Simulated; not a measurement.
TaCo3:

```xyz
4
Lattice="3.6700 0.0000 0.0000 0.0000 3.6700 0.0000 0.0000 0.0000 3.6700" Properties=species:S:1:pos:R:3 pbc="T T T"
Ta    0.0000    0.0000    0.0000
Co    1.8350    1.8350    0.0000
Co    1.8350    0.0000    1.8350
Co    0.0000    1.8350    1.8350
```

Base run:

| Quantity | Value |
| --- | --- |
| Program | unnamed code |
| Functional | PBEsol |
| Potentials or basis | built-in PAW |
| Cutoff | 420 eV (not typed: the program's choice for these potentials) |
| k mesh | 7 × 7 × 7 |
| Occupations | fermi-dirac, width 0.05 eV |
| Spin | no spin polarisation |

Its results: band gap on the k mesh none (metal or under the smearing width); pressure -15.8 GPa.

Question: The run is repeated on the same cell with these changes: k mesh from 7 × 7 × 7 to 5 × 5 × 5; spin from no spin polarisation to non-collinear spin, random start. What comes out?

Answer: Band gap on the k mesh none (metal or under the smearing width); pressure -15.4 GPa; net moment 0.45 μB per cell.

Several settings changed at once, so the effect can't be laid on one alone.

Caveats: the PAW data sets come from PBE, with cores solved anew for the run's functional, which leaves a small shift of forces and pressure; the starting moments weren't kept (some runs).

Of two timed runs behind this (PBEsol single point; inputs of 4 atoms), the shorter took 1.7 s of wall time and the longer 42 s, on 2 threads of Arm Neoverse V1. Launch command: `dft run input.yaml --threads 2 --pin off --max-ram 5632MiB --backend cpu --events-out ev --progress --plain --runs-dir out`. The hosts were shared, so the times are rough. The program was a development build.
